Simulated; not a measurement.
## Trends among crystals of one structure type (F-43m)

All 4 crystals share space group F-43m (No. 216) and the same kinds of sites, 2 atoms in the primitive cell. They are database entries and needn't be the stable phases. The set is a selection: crystals with gaps under 0.25 eV or edges off the refined points were left out. Cells are relaxed by PAW under the functional.

Quantity: Kohn-Sham band edges (generalised Kohn-Sham for r²SCAN; the gap between refined extrema, the direct gap on the fine mesh). Level: r²SCAN, all-electron LAPW, scalar-relativistic.

```tsv
crystal	cell (conventional)	fine k mesh	smearing (eV)	gap (eV)	least direct gap (eV)	electron conductivity mass (mₑ)	ε∞ without local fields (PAW)
GaP	a = 5.451 Å	12×12×12	none	1.85	2.36	0.305	9.55
InP	a = 5.907 Å	12×12×12	none	?	?	?	?
CdS	a = 5.879 Å	12×12×12	none	1.55	1.55	0.152	5.68
BeSe	a = 5.162 Å	14×14×14	none	3.12	5.04	0.344	5.77
```

Question: What did the calculation give for InP?

Answer: gap = 1.03 eV, least direct gap = 1.03 eV, electron conductivity mass = 0.073 mₑ, ε∞ without local fields (PAW) = 9.85.

Limits of these numbers: no spin-orbit coupling on heavy atoms; semilocal gaps are low, and light masses and ε∞ follow the gap.

Time and hardware: 12 timed runs behind this (inputs of 2 atoms) took 7.3 to 99 s of wall time each (median 39 s), on one thread of various Arm Neoverse and Intel Xeon processors. Launch command: `dft run input.yaml --threads 1 --pin off --max-ram 3072MiB --backend cpu --events-out ev --progress --plain --runs-dir out`. The hosts were shared with other jobs. The program was a development build.
